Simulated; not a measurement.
# LaAlGe: O interstitial

Level of theory: PBE, no spin polarisation, scalar-relativistic; plane waves to 420 eV (PAW set soft_2), k-mesh 3×3×3.

The relaxed host crystal (Kohn–Sham gap 0.02 eV on this mesh):

```cif
data_structure
_symmetry_space_group_name_H-M 'P 1'
_symmetry_Int_Tables_number 1
_cell_length_a 8.0444
_cell_length_b 8.0444
_cell_length_c 8.0444
_cell_angle_alpha 148.449
_cell_angle_beta 148.449
_cell_angle_gamma 45.223
_cell_volume 142.08
loop_
_atom_site_label
_atom_site_type_symbol
_atom_site_fract_x
_atom_site_fract_y
_atom_site_fract_z
_atom_site_occupancy
La1 La 0.74940 0.74940 0.00000 1
La2 La 0.49940 0.99940 0.50000 1
Al1 Al 0.33289 0.33289 0.00000 1
Al2 Al 0.08289 0.58289 0.50000 1
Ge1 Ge 0.16602 0.16602 0.00000 1
Ge2 Ge 0.91602 0.41602 0.50000 1
```

Supercell of 30 atoms, rows of the matrix [[-1,2,1],[2,1,3],[0,-1,-2]] times the cell vectors; O interstitial at (0.278, 0.806, 0.472) in fractions of the cell above. Atoms are relaxed at the host's cell, from a start shaken by 0.05 Å near the defect.

Distances from the added O (Å), by shell of the perfect crystal:

| shell | perfect crystal | relaxed, charge 0 |
| --- | --- | --- |
| 1 La | 2.23 | 2.53 |
| 2 Al | 2.23 | 1.99 |
| 1 La | 2.45 | 2.53 |
| 1 La | 2.88 | 2.56 |

| charge | gap of the cell on the mesh (eV) |
| --- | --- |
| 0 | 0.00 |

Formation energy of the neutral defect: -3.88 eV, taking atoms from and to the elements' standard states (no corrections for gases), so it belongs to those chemical potentials alone.

A negative value doesn't mean that the atoms enter by themselves: with the elements as reservoirs, compounds of them would form first.

Caveats: small supercell, so energies and levels can be off by tenths of an eV; one random start near the defect, so other minima are possible.

The added oxygen settles into a pocket of electropositive metals. The two Al neighbours draw in from 2.23 to 1.99 Å, while the La distances, initially spread from 2.23 to 2.88 Å, even out to 2.53–2.56 Å. This follows from cation size: the site is too tight for the nearest La and too loose for Al. The Al–O contacts remain rather long for ordinary bonds, which suggests that oxygen is shared between Al and La rather than bound mainly to Al.

The formation energy of -3.88 eV fits the strong affinity of both metals for oxygen, which as the most electronegative element present probably fills its 2p shell with electrons from the metallic framework.

LaAlGe is known as a Weyl semimetal, so the host gap of 0.02 eV is most likely an artefact of a sparse mesh that misses the band crossings. Its closure in the defect cell is therefore no evidence of a defect level or of doping. Whether oxygen would rather replace Ge than sit between the atoms remains open.

Wall-clock times, where recorded: PBE single point (30 atoms), 20 s; PBE cell relaxation (6 atoms), 38 s; PBE relaxation (31 atoms), 7.6 min. They ran on 8 threads of Arm Neoverse V1. Launch command: `dft run input.yaml --threads 8 --pin off --max-ram 14336MiB --backend cpu --events-out ev --progress --plain --runs-dir out`. The times give a sense of scale, and aren't a controlled comparison. The machines were shared with other jobs. The program was a development build.
